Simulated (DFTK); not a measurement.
**V under changes of volume**

One of the cells (13.891 Å³/atom); the others are scaled copies at fixed shape and fractional positions:

```
V
1.0
    -1.51435    1.51435    1.51435
     1.51435   -1.51435    1.51435
     1.51435    1.51435   -1.51435
V
1
Direct
  0.00000 0.00000 0.00000
```

```yaml
Program: DFTK 0.8.2
Functional: PBEsol
Potentials_or_basis: dojo.nc.sr.pbesol.v0_4_1.standard.upf (PBEsol)
Cutoff: 1143 eV
k_mesh: 7 × 7 × 7
Occupations: fermi-dirac, width 0.05 eV
Spin: collinear spin, ferromagnetic start
Starting_moments: "[2.0] μB"
```

```csv
volume (Å³/atom),energy over the lowest point (meV/atom),pressure (GPa)
13.058,0.00,-0.7
13.336,4.68,-4.7
13.613,16.17,-8.4
13.891,33.76,-11.7
14.169,?,?
14.447,84.80,-17.4
14.725,117.16,-19.7
```

Q: What does the run at 14.169 Å³/atom give?

A: Energy over the lowest point 56.82 meV/atom; pressure -14.7 GPa.

Worked out: A Birch-Murnaghan fit of order 3 (a polynomial in V^(-2/3)) to the other rows has its minimum at 13.02 Å³/atom, just outside them, with B0 = V·E''(V) = 209 GPa and B' = 4.2. It gives 56.83 meV/atom at 14.169 Å³/atom, against the run's 56.82, and -dE/dV = -14.8 GPa, against -14.7.

Energies are extrapolated to zero smearing.

Caveats: all runs use coarse meshes; the minimum lies near or beyond the end of the volumes run.

Time and hardware: 7 timed runs behind this (PBEsol single point) needed 44 to 64 s of wall time each (median 57 s), on one thread of Intel Xeon at 2.5 GHz (Skylake/Cascade Lake). Launch command: `julia --threads=1 run.jl`. The hosts were shared, so the times are rough.
